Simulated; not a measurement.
# Relaxation of TaRu

Level of theory: DFT r2SCAN, scalar-relativistic, plane waves, PAW. (500 eV cutoff, 16×16×16 k-mesh, Gaussian smearing of 0.10 eV, no spin polarisation)

What was changed: biaxial strain in the a-b plane, c and atoms relaxed: +6.0 %.

Spin–orbit coupling is left out, which can shift energies with elements as heavy as these.

Command:

```bash
dft run input.yaml --threads 1 --pin off --max-ram 2560MiB --backend cpu --events-out ev --progress --plain --runs-dir out
```

Input:

```yaml
crystal:
  lattice:
    - [3.344154818, 0.0, 0.0]
    - [0.0, 3.344154818, 0.0]
    - [0.0, 0.0, 3.0412879665]
  atoms:
    - { symbol: Ta, position: [0.5, 0.5, 0.5] }
    - { symbol: Ru, position: [0.0, 0.0, 0.0] }
basis:
  ecutwfc: 500
kpoints:
  mp_grid: { grid: [16, 16, 16] }
hamiltonian:
  xc: r2scan
scf:
  occupations: { method: gaussian, width: 0.1 }
output:
  forces: true
  stress: true
  eigenvalues: true
relax:
  adjacent_minimum: "off"
  f_tol: 0.008
  max_steps: 40
  cell: { stress_tol: 0.015, fix: [a, b, gamma] }
```

F is the free energy. Steps run on the plane waves of an earlier cell, but the last one, and at times one on the way, on a freshly chosen basis, so a repeated geometry can differ a little in energy. The held parts of the cell keep their stress, so P needn't end at zero.

Steps:

| step | F − F(1) (eV) | largest force component (eV/Å) | V (Å³/atom) | P (GPa) |
| --- | --- | --- | --- | --- |
| 1 | 0.0000 | 0.000 | 17.006 | -17.63 |
| 2 | -0.0412 | 0.000 | 16.177 | -6.32 |
| 3 | -0.0501 | 0.000 | 16.451 | -10.45 |
| 4 | -0.0504 | 0.000 | 16.418 | -9.98 |
| 5 | -0.0504 | 0.000 | 16.416 | -9.95 |
| 6 | -0.0498 | 0.000 | 16.416 | -9.96 |
| 7 | -0.0498 | 0.000 | 16.415 | -9.95 |
| 8 | -0.0498 | 0.000 | 16.415 | -9.95 |

Relaxed structure:

```xyz
2
Lattice="3.3442 0.0000 0.0000 0.0000 3.3442 0.0000 0.0000 0.0000 2.9356" Properties=species:S:1:pos:R:3 pbc="T T T"
Ta    1.6721    1.6721    1.4678
Ru    0.0000    0.0000    0.0000
```

The structure is tetragonal, space group P4/mmm (No. 123). The conventional cell has a = 3.344 Å, b = 3.344 Å, c = 2.936 Å, α = 90.00°, β = 90.00°, γ = 90.00°. Ta (site symmetry 4/mmm) is surrounded by 8 Ru at 2.78 Å and 2 Ta at 2.94 Å. Ru (site symmetry 4/mmm) has 8 Ta at 2.78 Å and 2 Ru at 2.94 Å as nearest neighbours.

The run converged. It took 110 s on 1 thread of Intel(R) Xeon(R) 6975P-C (Granite Rapids) (shared host), peak memory 0.77 GiB.